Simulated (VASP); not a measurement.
Crystal: ZnWO4.

```
Zn W O
1.0
     4.69860    0.00000    0.00000
     0.00000    5.72930    0.00000
    -0.05299    0.00000    4.93642
Zn W O
2 2 8
Direct
  0.50000 0.68400 0.25000
  0.50000 0.31600 0.75000
  0.00000 0.18258 0.25000
  0.00000 0.81742 0.75000
  0.21690 0.10510 0.93630
  0.78310 0.10510 0.56370
  0.78310 0.89490 0.06370
  0.21690 0.89490 0.43630
  0.25650 0.37770 0.39960
  0.74350 0.37770 0.10040
  0.74350 0.62230 0.60040
  0.25650 0.62230 0.89960
```

| Property | Result |
| --- | --- |
| Program | VASP 6.6.1 |
| Task | relaxation of cell and atoms |
| Functional | PBE |
| Potentials or basis | VASP PAW PBE potentials, release 64 (Zn, W_sv, O) |
| Cutoff | 600 eV |
| k mesh | 6 × 6 × 6 |
| Occupations | gaussian, width 0.03 eV |
| Spin | no spin polarisation |

At the start: pressure 5.9 GPa; volume 11.07 Å³/atom.

Problem. How do energy, volume and symmetry change on relaxing?

Solution. Over 17 steps the energy falls by 6.2 meV/atom and the volume is 11.42 Å³/atom (+3.1 %); space group P2/c (No. 13, to 0.05 Å).

The path:
```tsv
step	energy change (eV)	largest force (eV/Å)	pressure (GPa)	volume (Å³)
1	0.0000	0.3967	5.91	132.89
2	0.1825	1.6715	-9.32	140.90
3	-0.0507	0.3536	0.59	135.35
4	-0.0543	0.7092	-0.58	137.11
5	-0.0616	0.2544	-0.06	136.32
6	-0.0683	0.1063	0.10	136.92
7	-0.0684	0.0724	0.04	136.84
8	-0.0703	0.0700	-0.09	136.98
9	-0.0723	0.0957	-0.69	137.39
10	-0.0730	0.0543	-0.48	137.33
11	-0.0734	0.0386	-0.17	137.24
12	-0.0736	0.0331	-0.10	137.19
13	-0.0738	0.0463	0.05	137.07
14	-0.0740	0.0229	0.10	137.04
15	-0.0741	0.0178	0.12	137.01
16	-0.0741	0.0129	-0.02	137.06
17	-0.0741	0.0092	-0.01	137.05
```

Final structure:
```
Zn W O
1.0
     4.73913    0.00000   -0.01028
     0.00000    5.81219    0.00000
    -0.06421    0.00000    4.97566
Zn W O
2 2 8
Direct
  0.50000 0.67986 0.25000
  0.50000 0.32014 0.75000
  0.00000 0.17990 0.25000
  0.00000 0.82010 0.75000
  0.21496 0.10598 0.93612
  0.78504 0.10598 0.56388
  0.78504 0.89402 0.06388
  0.21496 0.89402 0.43612
  0.25600 0.37352 0.40241
  0.74400 0.37352 0.09759
  0.74400 0.62648 0.59759
  0.25600 0.62648 0.90241
```

Cost: the PBE cell relaxation behind this (12 atoms in its input) took 25 min on 4 MPI ranks of Intel Xeon Platinum 8488C (Sapphire Rapids). Launch command: `mpirun -np 4 vasp_std > vasp.out`. The host was shared, so the time is rough.
